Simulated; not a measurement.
# NiO$_{2}$: a scan of SCF settings

The cell (3 atoms) is NiO$_{2}$ in the coordinates of a database entry, unrelaxed (space group C2/m). Forces or pressure are large there, so the entry is far from the computed equilibrium and may be faulty or of a sample under other conditions, or the chosen U doesn't suit it. Source: COD entry 1522025; it may be a high-temperature, high-pressure or metastable form.

```
CELL_PARAMETERS angstrom
2.43770 -1.40705 0.00000
2.43770 1.40705 0.00000
-1.60732 0.00000 4.52531
ATOMIC_POSITIONS crystal
Ni 0.00000 0.00000 0.00000
O 0.73800 0.73800 0.23100
O 0.26200 0.26200 0.76900
```

Numbers behind element symbols give the atom's place in this list.

Theory: development build ahead of 0.2.0, DFT, PBE+U, PAW, plane waves, scalar-relativistic.

```json
{
 "Hubbard term (Dudarev form)": "U − J = 6.2 eV on Ni d, on Löwdin-orthonormalised all-electron atomic orbitals",
 "Plane-wave cutoff": "420 eV",
 "k-point mesh": "10×10×5 (Γ-centred)",
 "Occupations": "Gaussian smearing, 0.05 eV",
 "Spin": "collinear, starting moments Ni1 2.00 μB"
}
```

Site moments are integrals over atomic spheres and don't add up to the total.

The starting density is a sum of atomic densities. β is the mixing step of the charge; the magnetisation has a step of its own, which the program sets unless it is named.

A static U favours moments and orbital order; the result depends on U and need not be the measured state. With one magnetic atom in the cell its copies can only be parallel; orders in a larger cell may lie lower. Only one magnetic start was run, with no search, so the state need not be the lowest.

The run was started with:
```sh
dft run input.yaml --threads 2 --pin off --max-ram 5120MiB --backend cpu --events-out ev --progress --plain --runs-dir out
```

Machine: 2 threads of Arm Neoverse V2, on a shared host.

Each row changes the named settings. The search for lower states is off throughout, and rows that name a mixer don't switch to direct minimisation unless they say so. “A, then B” is a new run with the settings A changed by B. Counts include iterations that the program adds to test a close or to solve more bands, and some failed runs stop two short of their limit.

| settings | iteration limit | outcome | wall time (s) | result against the default run |
| --- | --- | --- | --- | --- |
| default SCF settings | default | converged in 18 iterations | 10 | reference |
| linear mixing, β 0.2, Kerker | 100 | not converged after 100 iterations | 23 | slow |
| linear mixing, β 0.2, Kerker, then β raised to 0.5 | 100 | not converged after 100 iterations | 61 | cycles |
| linear mixing, β 0.2, Kerker, then iteration limit raised to 200 | 200 | converged in 191 iterations | 59 | the same free energy, forces change by up to 0.001 eV/Å |
| linear mixing, β 0.2, Kerker, then preconditioner removed | 100 | not converged after 100 iterations | 33 | slow |
| linear mixing, β 0.2, Kerker, then a switch to direct minimisation allowed after 20 iterations, with a limit of 100 | 100 | converged in 28 iterations | 27 | the same free energy |
| Anderson, β 0.02, history 8, no preconditioner | 100 | converged in 72 iterations | 24 | the same free energy |
| cutoff 30 eV | 100 | input refused | 0.07 | inconsistent input (basis.ecutwfc, kpoints): the smallest per-k basis holds n_pw = 10 plane waves (k-point 12, counted from 0 among those solved) but the deck needs at least 16 band(s) per channel, [...] |
| 0 bands beyond the filled ones | 100 | input refused | 0.07 | inconsistent input (scf.n_extra_bands): n_bands = 15 cannot host the net starting moment ∣Σ_I m_I∣ = 2.0000 μB: [...] |
| 0 bands beyond the filled ones, then 12 bands beyond the filled ones | 100 | converged in 18 iterations | 11 | the same free energy |
| 1 band beyond the filled ones | 100 | converged in 17 iterations | 9.1 | the same free energy |
| Anderson, β 0.5, backtracking line search | 100 | converged in 28 iterations | 12 | the same free energy |
| linear mixing, β 0.3, no preconditioner | 100 | not converged after 100 iterations | 56 | cycles |
| cold smearing, width 0.8 eV | 100 | converged in 19 iterations | 9.2 | free energy shifted by +36.3 meV/atom, zero-width estimate shifted by +1.7 meV/atom, so these numbers say nothing of the material, forces change by up to 0.148 eV/Å, pressure -2.1 GPa against -4.0, moments Ni1 0.82, O2 -0.48, O3 -0.48 μB against Ni1 0.69, O2 -0.32, O3 -0.32 |
| fixed occupations | 100 | input refused | 0.07 | inconsistent input (scf.occupations.method, magnetization): a σ = 0 step fill (method: fixed, or a smearing width below the step floor) with no hard lock on the total moment puts the same N_el/2 bands in each spin channel, [...] |
| one k-point (Gamma), no switch to direct minimisation | 100 | converged in 18 iterations | 0.76 | free energy shifted by +1681 meV/atom, forces change by up to 1.976 eV/Å, pressure 5.0 GPa against -4.0, moments Ni1 0.00 μB against Ni1 0.69, O2 -0.32, O3 -0.32 |

With the default settings (MSR1 mixing, preconditioner none) the run converges, a moment on the metal, largely cancelled by opposed main-group moments, site moments Ni1 0.69, O2 -0.32, O3 -0.32 μB, total 0.00 μB per cell, a gap of 0.14 eV on the k-mesh. At the default threshold and band count the same state takes 18 iterations at best (“default SCF settings”) and 191 at worst (“linear mixing, β 0.2, Kerker, then iteration limit raised to 200”). 7 of 16 runs gave no result.
